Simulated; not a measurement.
Input and command of a plane-wave DFT calculation:

```yaml
crystal:
  lattice:
    - [0.0, 0.0, 5.2932332175]
    - [-4.9190861938, -2.8400357381, 0.0]
    - [4.9190861938, -2.8400357382, 0.0]
  atoms:
    - { symbol: Zn, position: [0.5006044103, 0.3333333333, 0.3333333333] }
    - { symbol: Zn, position: [0.5006044103, 1.0, 0.6666666667] }
    - { symbol: Zn, position: [0.5006044103, 0.6666666667, 0.0] }
    - { symbol: Zn, position: [0.0006044103, 0.3333333333, 1.0] }
    - { symbol: Zn, position: [0.0006044103, 0.0, 0.3333333333] }
    - { symbol: Zn, position: [0.0006044103, 0.6666666667, 0.6666666667] }
    - { symbol: O, position: [0.8797055897, 0.3333333333, 0.3333333333] }
    - { symbol: O, position: [0.8797055897, 1.0, 0.6666666667] }
    - { symbol: O, position: [0.8797055897, 0.6666666667, 0.0] }
    - { symbol: O, position: [0.3797055897, 0.3333333333, 1.0] }
    - { symbol: O, position: [0.3797055897, 0.0, 0.3333333333] }
    - { symbol: O, position: [0.3797055897, 0.6666666667, 0.6666666667] }
    - { symbol: H, position: [0.194377901, -0.0172377076, -0.0122414843], spin: 1.0 }
basis:
  ecutwfc: 420
  xc_grid: 2
kpoints:
  mp_grid: { grid: [3, 3, 3], shift: [0.0, 0.0, 0.0] }
hamiltonian:
  xc: pbe
scf:
  occupations: { method: gaussian, width: 0.02 }
output:
  forces: true
  stress: false
  eigenvalues: true
  populations: true
  write_density: true
  write_potential: true
  elf: true
  volumetric_format: npy
magnetization:
  spin_polarized: true
relax:
  adjacent_minimum: "off"
  f_tol: 0.02
  max_steps: 60
```

```bash
dft run input.yaml --threads 4 --pin off --max-ram 8192MiB --backend cpu --events-out ev --progress --plain --runs-dir out
```

Processor: Arm Neoverse V1, 4 threads, on a host shared with other jobs.

Q: How long does it run, and how much memory does it take?

A: About 68 s on 4 threads of Arm Neoverse V1, with other jobs on the host, peak memory 0.66 GiB. It solves 68 bands at 14 k points (the mesh reduced by the symmetry that the task leaves, which can be less than the crystal's) with about 2885 plane waves, in 39 SCF iterations over 5 ionic steps.
